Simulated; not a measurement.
**YbSb under changes of volume**

One of the cells (25.961 Å³/atom); the others are scaled copies at fixed shape and fractional positions:

```
Yb Sb
1.0
     0.00000    2.96100    2.96100
     2.96100    0.00000    2.96100
     2.96100    2.96100    0.00000
Yb Sb
1 1
Direct
  0.00000 0.00000 0.00000
  0.50000 0.50000 0.50000
```

| Quantity | Value |
| --- | --- |
| Program | unnamed code |
| Functional | PBE |
| Potentials or basis | built-in PAW |
| Cutoff | 420 eV (not typed: the program's choice for these potentials) |
| k mesh | 8 × 8 × 8 |
| Occupations | fermi-dirac, width 0.05 eV |
| Spin | collinear spin, ferromagnetic start |
| Starting moments | [1.0, 0.0] μB |

```tsv
volume (Å³/atom)	energy over the lowest point (meV/atom)	pressure (GPa)
24.403	184.91	14.9
24.922	140.22	12.8
25.441	101.78	11.0
25.961	69.02	9.3
26.480	41.42	7.8
26.999	?	?
27.518	0.00	5.1
```

Task: What does the run at 26.999 Å³/atom give?

Result: Energy over the lowest point 18.56 meV/atom; pressure 6.4 GPa.

Worked out: A Birch-Murnaghan fit of order 3 (a polynomial in V^(-2/3)) to the other rows has no minimum within the range. It gives 18.58 meV/atom at 26.999 Å³/atom, against the run's 18.56, and -dE/dV = 6.4 GPa, against 6.4.

Energies are extrapolated to zero smearing.

Caveats: without U or exact exchange the f levels are misplaced, which can close gaps and shift moments and volumes; the starting moments weren't kept.

Cost: 7 timed runs behind this (PBE single point; inputs of 2 atoms) needed 3.7 to 4.6 s of wall time each (median 4 s), on 2 threads of Arm Neoverse V1. Launch command: `dft run input.yaml --threads 2 --pin off --max-ram 5120MiB --backend cpu --events-out ev --progress --plain --runs-dir out`. The hosts were shared, and the program was a development build.
